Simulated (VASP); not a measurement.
# GaAs (Imm2) in VASP: notebook

One crystal, GaAs, is run at these levels: r2SCAN; tasks: single point.

All numbers are computed with VASP 6.6.1; they aren't measurements. Logs are shortened: lines on timing, memory, paths and dates and some standing lists are left out, and cuts for length are marked.

## 1. Starting point

It takes space group Imm2 (No. 44, orthorhombic). Conventional cell: a = 4.956 Å, b = 5.263 Å, c = 2.970 Å, α = 90.00°, β = 90.00°, γ = 90.00°. As (site symmetry mm2) is surrounded by 4 Ga at 2.67 to 2.69 Å and 2 As at 2.97 Å. Ga (site symmetry mm2) has 4 As at 2.67 to 2.69 Å and 2 Ga at 2.97 Å as nearest neighbours.

Measurements of this composition are mostly on another form, of space group No. 216.

## 2. Single point, r2SCAN

INCAR

```
ADDGRID  = F            
ALGO     = Normal         # electronic algorithm
EDIFF    = 1E-6           # SCF threshold, eV
ENCUT    = 300            # plane-wave cutoff, eV
ISIF     = 2              # what is computed and relaxed
ISMEAR   = 0              # smearing method
LASPH    = T              # aspherical terms in the spheres
LCHARG   = F              # write CHGCAR
LMIXTAU  = T            
LREAL    = F              # projectors in reciprocal space
LWAVE    = F              # write WAVECAR
METAGGA  = R2SCAN         # meta-GGA
NBANDS   = 16             # bands
NELM     = 100            # most SCF steps
PREC     = Accurate       # precision mode
SIGMA    = 0.05           # smearing width, eV
```

KPOINTS

```
k-points
0
Gamma
  2 2 2
```

POSCAR

```
GaAs
1.0
   -2.4780500000      2.6317040000      1.4848330000
    2.4780500000     -2.6317040000      1.4848330000
    2.4780500000      2.6317040000     -1.4848330000
As Ga
1 1
Direct
    0.9524160000      0.9524160000      0.0000000000
    0.6020630000      0.1020630000      0.5000000000
```

Potentials or basis: VASP PAW PBE potentials, release 64 (As, Ga_d).

Run with:

```bash
$ cat potpaw_PBE.64/As/POTCAR potpaw_PBE.64/Ga_d/POTCAR > POTCAR
$ mpirun -np 1 vasp_std > vasp.out
```

OUTCAR:

```text
EDIFF = 1E-6
   ENCUT = 300
   ISIF = 2
   ISMEAR = 0
   LASPH = T
   LREAL = F
   METAGGA = R2SCAN
   NELM = 100
   PREC = Accurate

 Found      5 irreducible k-points:

 Following reciprocal coordinates:
            Coordinates               Weight
  0.000000  0.000000  0.000000      1.000000
  0.500000  0.000000  0.000000      2.000000
  0.000000  0.500000 -0.000000      2.000000
  0.500000  0.500000  0.000000      2.000000
  0.500000  0.500000  0.500000      1.000000
   k-points           NKPTS =      5   k-points in BZ     NKDIM =      5   number of bands    NBANDS=     16
   number of dos      NEDOS =    301   number of ions     NIONS =      2
   total plane-waves  NPLWV =  13824
   dimension x,y,z NGX =    24 NGY =   24 NGZ =   24
   dimension x,y,z NGXF=    48 NGYF=   48 NGZF=   48
   ions per type =               1   1
   NGX,Y,Z   is equivalent  to a cutoff of  10.21, 10.21, 10.21 a.u.
   NGXF,Y,Z  is equivalent  to a cutoff of  20.42, 20.42, 20.42 a.u.
 SYSTEM =  unknown system
   PREC   = accura    normal or accurate (medium, high low for compatibility)
   ISTART =      0    job   : 0-new  1-cont  2-samecut
   ICHARG =      2    charge: 1-file 2-atom 10-const
   ISPIN  =      1    spin polarized calculation?
   LNONCOLLINEAR =      F non collinear calculations
   LSORBIT =      F    spin-orbit coupling
   LASPH  =      T    aspherical Exc in radial PAW
   ENCUT  =  300.0 eV  22.05 Ry    4.70 a.u.   5.52  5.52  5.52*2*pi/ulx,y,z
   NELM   =    100;   NELMIN=  2; NELMDL= -5     # of ELM steps
   EDIFF  = 0.1E-05   stopping-criterion for ELM
   LREAL  =      F    real-space projection
   EDIFFG = 0.1E-04   stopping-criterion for IOM
   NSW    =      0    number of steps for IOM
   IBRION =     -1    ionic relax: 0-MD 1-quasi-New 2-CG
   NFREE  =      0    steps in history (QN), initial steepest desc. (CG)
   ISIF   =      2    stress and relaxation
   ISYM   =      2    0-nonsym 1-usesym 2-fastsym
   POTIM  = 0.5000    time-step for ionic-motion
   TEBEG  =    0.0;   TEEND  =   0.0 temperature during run
   PSTRESS=    0.0 pullay stress
   NELECT =      18.0000    total number of electrons
   NUPDOWN=      -1.0000    fix difference up-down
   EMIN   =  10.00;   EMAX   =-10.00  energy-range for DOS
   EFERMI =   0.00;   METHOD = LEGACY
   ISMEAR =     0;   SIGMA  =   0.05  broadening in eV -4-tet -1-fermi 0-gaus
   EFERMI_NEDOS =   21; number of points for ismear=-14 and -15
   IALGO  =     38    algorithm
   IMIX   =      4    mixing-type and parameters
     AMIX     =   0.40;   BMIX     =  1.00
     AMIX_MAG =   1.60;   BMIX_MAG =  1.00
  volume/ion in A,a.u.               =      19.37       130.69
  Fermi-wavevector in a.u.,A,eV,Ry     =   1.268053  2.396273 21.877605  1.607959
  Thomas-Fermi vector in A             =   2.401168
   LORBIT       =      0    0 simple, 1 ext, 2 COOP (PROOUT), +10 PAW based schemes
   METAGGA = R2SCAN    functional components
   LHFCALC =     F    Hartree Fock is set to
   AEXX    =    0.0000 exact exchange contribution
   IVDW    =     0    specifies the selected vdW correction
   LEPSILON=     F    determine dielectric tensor
   LRPA    =     F    only Hartree local field effects (RPA)
 non-spin polarized calculation
 Gauss-broadening in eV      SIGMA  =   0.05
  energy-cutoff  :      300.00
  volume of cell :       38.73
 maximum number of plane-waves:       461
 NGX is ok and might be reduce to    24
   NGX = 11   NGY = 11   NGZ = 11

 number of electron      17.9999973 magnetization

 Free energy of the ion-electron system (eV)
  ---------------------------------------------------
  ext. energy  EPLUGINS =         0.00000000
  ---------------------------------------------------
  free energy    TOTEN  =       -26.08218004 eV

  energy without entropy =      -26.06984194  energy(sigma->0) =      -26.07601099

 E-fermi :   4.8887     XC(G=0): -11.3952

 val. band max:        4.8704014164   @ k =   0.5000   0.0000   0.0000
 cond. band min:       4.9069827166   @ k =   0.5000   0.5000   0.0000
 fundamental gap:      0.0365813002
 Fermi energy:         4.8886920665

 k-point     1 :       0.0000    0.0000    0.0000
  band No.  band energies     occupation
      1      -9.6810      2.00000
      2      -9.6110      2.00000
      3      -9.6108      2.00000
      4      -9.4929      2.00000
      5      -9.4764      2.00000
      6      -8.5677      2.00000
[... 8 lines left out ...]
     15      16.4219      0.00000
     16      17.8763      0.00000

 k-point     2 :       0.5000    0.0000    0.0000
  band No.  band energies     occupation
      1      -9.6451      2.00000
      2      -9.6216      2.00000
      3      -9.5830      2.00000
      4      -9.5544      2.00000
      5      -9.4209      2.00000
      6      -4.8728      2.00000
[... 8 lines left out ...]
     15      17.5080      0.00000
     16      18.3736      0.00000

 k-point     3 :       0.0000    0.5000   -0.0000
  band No.  band energies     occupation
      1      -9.6899      2.00000
      2      -9.5996      2.00000
      3      -9.5954      2.00000
      4      -9.5449      2.00000
      5      -9.4193      2.00000
      6      -4.7092      2.00000
[... 8 lines left out ...]
     15      17.6732      0.00000
     16      18.5944      0.00000

 k-point     4 :       0.5000    0.5000    0.0000
  band No.  band energies     occupation
      1      -9.6558      2.00000
      2      -9.6367      2.00000
      3      -9.5874      2.00000
      4      -9.4987      2.00000
      5      -9.4664      2.00000
      6      -7.1194      2.00000
[... 8 lines left out ...]
     15      17.1878      0.00000
     16      19.8116      0.00000

 k-point     5 :       0.5000    0.5000    0.5000
  band No.  band energies     occupation
      1      -9.8460      2.00000
      2      -9.6470      2.00000
      3      -9.5485      2.00000
      4      -9.4816      2.00000
      5      -9.4632      2.00000
      6      -5.7948      2.00000
[... 8 lines left out ...]
     15      22.1867      0.00000
     16      22.2180      0.00000

------------------------ aborting loop because EDIFF is reached ----------------------------------------

  FORCE on cell =-STRESS in cart. coord.  units (eV):
  Direction    XX          YY          ZZ          XY          YZ          ZX
  --------------------------------------------------------------------------------------
  -------------------------------------------------------------------------------------
  Total        2.3162140      1.1293976     -1.8684428      0.0000000      0.0000000      0.0000000
  in kB       95.8086119     46.7167634    -77.2868647      0.0000000      0.0000000      0.0000000
  external PRESSURE =      21.7461702 kB  Pullay stress =       0.0000000 kB

 VOLUME and BASIS-vectors are now :
 -----------------------------------------------------------------------------
  energy-cutoff  :      300.00
  volume of cell :       38.73
      direct lattice vectors                 reciprocal lattice vectors
    -2.478050000  2.631704000  1.484833000     0.000000000  0.189990972  0.336738206
     2.478050000 -2.631704000  1.484833000     0.201771554  0.000000000  0.336738206
     2.478050000  2.631704000 -1.484833000     0.201771554  0.189990972  0.000000000

 POSITION                                       TOTAL-FORCE (eV/Angst)
 -----------------------------------------------------------------------------------
      0.00000      0.00000      2.82836         0.000000      0.000000     -0.214247
      0.00000      2.63170      0.30309        -0.000000     -0.000000      0.214247
 -----------------------------------------------------------------------------------
    total drift:                               -0.000023     -0.000007     -0.002415

  FREE ENERGIE OF THE ION-ELECTRON SYSTEM (eV)
  ---------------------------------------------------
  free  energy   TOTEN  =       -26.0821800353 eV

  energy  without entropy=      -26.0698419391  energy(sigma->0) =      -26.07601099
```

OSZICAR:

```text
N       E                     dE             d eps       ncg     rms          rms(c)
DAV:   1     0.437232947511E+02    0.43723E+02   -0.69172E+03   160   0.127E+03
DAV:   2    -0.236963115098E+02   -0.67420E+02   -0.65064E+02   160   0.248E+02
DAV:   3    -0.280361573090E+02   -0.43398E+01   -0.43278E+01   232   0.532E+01
[... 11 lines left out ...]
DAV:  15    -0.260821739253E+02    0.23181E-04   -0.96728E-06   224   0.369E-02    0.545E-03
DAV:  16    -0.260821800865E+02   -0.61612E-05   -0.36151E-06   176   0.168E-02    0.344E-03
DAV:  17    -0.260821789831E+02    0.11034E-05   -0.73022E-07   128   0.779E-03    0.733E-04
DAV:  18    -0.260821799963E+02   -0.10132E-05   -0.22698E-07    80   0.520E-03    0.768E-04
DAV:  19    -0.260821800353E+02   -0.39047E-07   -0.45146E-08    80   0.268E-03
   1 F= -.26082180E+02 E0= -.26076011E+02  d E =-.123381E-01
```

Run time: 11 s. Hardware: 1 thread of Intel Xeon 6975P-C (Granite Rapids), shared host; peak memory 0.13 GiB.

The run converged, but some of its settings lie outside the range that counts as converged, so its numbers aren't taken as properties of the crystal.

Results:

| Item | Value |
| --- | --- |
| Free energy | -26.0822 eV |
| Largest force | 0.214 eV/Å |
| Band gap on the k mesh | none (metal or under the smearing width) |

Caveat: the k mesh is coarse (spacing up to 1.23 Å⁻¹), so the values aren't converged; the cutoff is under 1.25 times the usual one of these potentials, so pressure, stress and relaxed cells hold a basis-set (Pulay) error; the PAW data sets were made with another functional, which shifts forces and pressure a little.

## 3. Single point, r2SCAN

INCAR is that of step 2.

KPOINTS is that of step 2.

POSCAR

```
GaAs
1.0
   -2.4780500000      2.6317040000      1.4848330000
    2.4780500000     -2.6317040000      1.4848330000
    2.4780500000      2.6317040000     -1.4848330000
As Ga
1 1
Direct
    0.9352960000      0.9226170000     -0.0160280000
    0.5929210000      0.1123900000      0.5106690000
```

Potentials or basis: VASP PAW PBE potentials, release 64 (As, Ga_d).

Run with:

```bash
$ cat potpaw_PBE.64/As/POTCAR potpaw_PBE.64/Ga_d/POTCAR > POTCAR
$ mpirun -np 1 vasp_std > vasp.out
```

OUTCAR:

```text
EDIFF = 1E-6
   ENCUT = 300
   ISIF = 2
   ISMEAR = 0
   LASPH = T
   LREAL = F
   METAGGA = R2SCAN
   NELM = 100
   PREC = Accurate

 Found      8 irreducible k-points:

 Following reciprocal coordinates:
            Coordinates               Weight
  0.000000  0.000000  0.000000      1.000000
  0.500000  0.000000  0.000000      1.000000
  0.000000  0.500000  0.500000      1.000000
  0.000000  0.500000 -0.000000      1.000000
  0.500000  0.000000  0.500000      1.000000
  0.500000  0.500000  0.000000      1.000000
[... 175 lines left out ...]
      4      -9.6457      2.00000
      5      -9.6068      2.00000
      6      -7.0452      2.00000
[... 8 lines left out ...]
     15      17.1505      0.00000
     16      19.7799      0.00000

 [... further k-points ...]
[... 5 lines left out ...]
  --------------------------------------------------------------------------------------
  -------------------------------------------------------------------------------------
  Total        2.5367393      2.2422786     -2.2006885      0.0986444     -0.0140231      0.5380171
  in kB      104.9304917     92.7503246    -91.0299809      4.0803576     -0.5800548     22.2547120
  external PRESSURE =      35.5502785 kB  Pullay stress =       0.0000000 kB

 VOLUME and BASIS-vectors are now :
 -----------------------------------------------------------------------------
  energy-cutoff  :      300.00
  volume of cell :       38.73
      direct lattice vectors                 reciprocal lattice vectors
    -2.478050000  2.631704000  1.484833000     0.000000000  0.189990972  0.336738206
     2.478050000 -2.631704000  1.484833000     0.201771554  0.000000000  0.336738206
     2.478050000  2.631704000 -1.484833000     0.201771554  0.189990972  0.000000000

 POSITION                                       TOTAL-FORCE (eV/Angst)
 -----------------------------------------------------------------------------------
      2.40691      2.62289      1.29766         0.243210     -0.036194      0.108167
      0.07468      2.60855      0.28901        -0.243210      0.036194     -0.108167
 -----------------------------------------------------------------------------------
    total drift:                                0.002922     -0.000959      0.004136

  FREE ENERGIE OF THE ION-ELECTRON SYSTEM (eV)
  ---------------------------------------------------
  free  energy   TOTEN  =       -26.0548041074 eV

  energy  without entropy=      -26.0418212709  energy(sigma->0) =      -26.04831269
```

OSZICAR:

```text
N       E                     dE             d eps       ncg     rms          rms(c)
DAV:   1     0.438259758015E+02    0.43826E+02   -0.69178E+03   256   0.126E+03
DAV:   2    -0.236993178331E+02   -0.67525E+02   -0.64520E+02   288   0.245E+02
DAV:   3    -0.279754121235E+02   -0.42761E+01   -0.42543E+01   304   0.534E+01
DAV:   4    -0.280211844076E+02   -0.45772E-01   -0.45738E-01   344   0.585E+00
DAV:   5    -0.280217149793E+02   -0.53057E-03   -0.53052E-03   312   0.563E-01    0.260E+00
DAV:   6    -0.259884928492E+02    0.20332E+01   -0.41051E-01   344   0.966E+00    0.163E+00
DAV:   7    -0.259528601368E+02    0.35633E-01   -0.29506E-01   312   0.575E+00    0.841E-01
DAV:   8    -0.260561391009E+02   -0.10328E+00   -0.10026E-01   304   0.232E+00    0.107E+00
DAV:   9    -0.260706953842E+02   -0.14556E-01   -0.47703E-02   296   0.186E+00    0.123E+00
DAV:  10    -0.260541549089E+02    0.16540E-01   -0.23282E-02   264   0.130E+00    0.133E-01
DAV:  11    -0.260542741497E+02   -0.11924E-03   -0.31625E-03   360   0.363E-01    0.183E-01
DAV:  12    -0.260543716191E+02   -0.97469E-04   -0.37785E-04   296   0.252E-01    0.951E-02
DAV:  13    -0.260547762344E+02   -0.40462E-03   -0.10695E-03   280   0.360E-01    0.110E-01
DAV:  14    -0.260548005302E+02   -0.24296E-04   -0.11274E-04   264   0.106E-01    0.431E-02
DAV:  15    -0.260548019019E+02   -0.13717E-05   -0.40226E-05   360   0.660E-02    0.119E-02
DAV:  16    -0.260548030054E+02   -0.11035E-05   -0.78477E-06   288   0.249E-02    0.806E-03
DAV:  17    -0.260548042512E+02   -0.12458E-05   -0.36557E-06   320   0.161E-02    0.202E-03
DAV:  18    -0.260548041074E+02    0.14380E-06   -0.11651E-06   224   0.948E-03
   1 F= -.26054804E+02 E0= -.26048313E+02  d E =-.129828E-01
```

stdout:

```text
POSCAR found type information on POSCAR AsGa
 POSCAR found :  2 types and       2 ions
 scaLAPACK will be used
 -----------------------------------------------------------------------------
|                                                                             |
|                                                                             |
|     You enforced a specific xc type in the INCAR file but a different       |
|     I HOPE YOU KNOW WHAT YOU ARE DOING!                                     |
|                                                                             |
 -----------------------------------------------------------------------------

 LDA part: xc-table for (None), standard interpolation
 POSCAR, INCAR and KPOINTS ok, starting setup
 FFT: planning ... GRIDC
 FFT: planning ... GRID_SOFT
 FFT: planning ... GRID
 WAVECAR not read
 entering main loop
```

Wall time 12 s (1 thread of Intel Xeon 6975P-C (Granite Rapids), shared host); peak memory 0.13 GiB.

The run converged, but some of its settings lie outside the range that counts as converged, so its numbers aren't taken as properties of the crystal.

What came out:

```yaml
Free_energy: -26.0548 eV
Largest_force: 0.269 eV/Å
Band_gap_on_the_k_mesh: none (metal or under the smearing width)
```

Caveat: the k mesh is coarse (spacing up to 1.23 Å⁻¹), so the values aren't converged; the cutoff is under 1.25 times the usual one of these potentials, so pressure, stress and relaxed cells hold a basis-set (Pulay) error; the PAW data sets were made with another functional, which shifts forces and pressure a little.

## 4. Single point, r2SCAN

INCAR, as its differences from that of step 3:

```diff
@@ -3,3 +3,3 @@
 EDIFF    = 1E-6           # SCF threshold, eV
-ENCUT    = 300            # plane-wave cutoff, eV
+ENCUT    = 350            # plane-wave cutoff, eV
 ISIF     = 2              # what is computed and relaxed
```

KPOINTS is that of step 3.

POSCAR

```
GaAs
1.0
   -2.4780500000      2.6317040000      1.4848330000
    2.4780500000     -2.6317040000      1.4848330000
    2.4780500000      2.6317040000     -1.4848330000
As Ga
1 1
Direct
    0.9524160000      0.9524160000      0.0000000000
    0.6020630000      0.1020630000      0.5000000000
```

Run with:

```bash
$ cat potpaw_PBE.64/As/POTCAR potpaw_PBE.64/Ga_d/POTCAR > POTCAR
$ mpirun -np 1 vasp_std > vasp.out
```

Run time: 10 s. Hardware: 1 thread of Intel Xeon 6975P-C (Granite Rapids), shared host; peak memory 0.14 GiB.

These settings aren't checked as converged: the numbers below hold their error.

Results:

| Property | Result |
| --- | --- |
| Free energy | -26.0827 eV |
| Pressure | 2.1 GPa |
| Largest force | 0.214 eV/Å |
| Band gap on the k mesh | none (metal or under the smearing width) |

Caveat: the k mesh is coarse (spacing up to 1.23 Å⁻¹), so the values aren't converged; the cutoff is under 1.25 times the usual one of these potentials, so pressure, stress and relaxed cells hold a basis-set (Pulay) error; the PAW data sets were made with another functional, which shifts forces and pressure a little.

## 5. Single point, r2SCAN

INCAR is that of step 4.

KPOINTS is that of step 4.

POSCAR

```
GaAs
1.0
   -2.4780500000      2.6317040000      1.4848330000
    2.4780500000     -2.6317040000      1.4848330000
    2.4780500000      2.6317040000     -1.4848330000
As Ga
1 1
Direct
    0.9352960000      0.9226170000     -0.0160280000
    0.5929210000      0.1123900000      0.5106690000
```

Run with:

```bash
$ cat potpaw_PBE.64/As/POTCAR potpaw_PBE.64/Ga_d/POTCAR > POTCAR
$ mpirun -np 1 vasp_std > vasp.out
```

Run time: 12 s. Hardware: 1 thread of Intel Xeon 6975P-C (Granite Rapids), shared host; peak memory 0.13 GiB.

These settings aren't checked as converged: the numbers below hold their error.

Results:

* Free energy: -26.0553 eV
* Pressure: 3.5 GPa
* Largest force: 0.269 eV/Å
* Band gap on the k mesh: none (metal or under the smearing width)

Caveat: the k mesh is coarse (spacing up to 1.23 Å⁻¹), so the values aren't converged; the cutoff is under 1.25 times the usual one of these potentials, so pressure, stress and relaxed cells hold a basis-set (Pulay) error; the PAW data sets were made with another functional, which shifts forces and pressure a little.

## 6. For comparison

An earlier run on the cell as given: functional PBE; potentials or basis VASP PAW PBE potentials, release 64 (As, Ga_d); cutoff 520 eV; k mesh 10 × 10 × 10; occupations fermi-dirac, width 0.05 eV; no spin polarisation.

- Pressure: 0.0 GPa
- Largest force: 0.014 eV/Å
- Band gap on the k mesh: none (metal or under the smearing width)
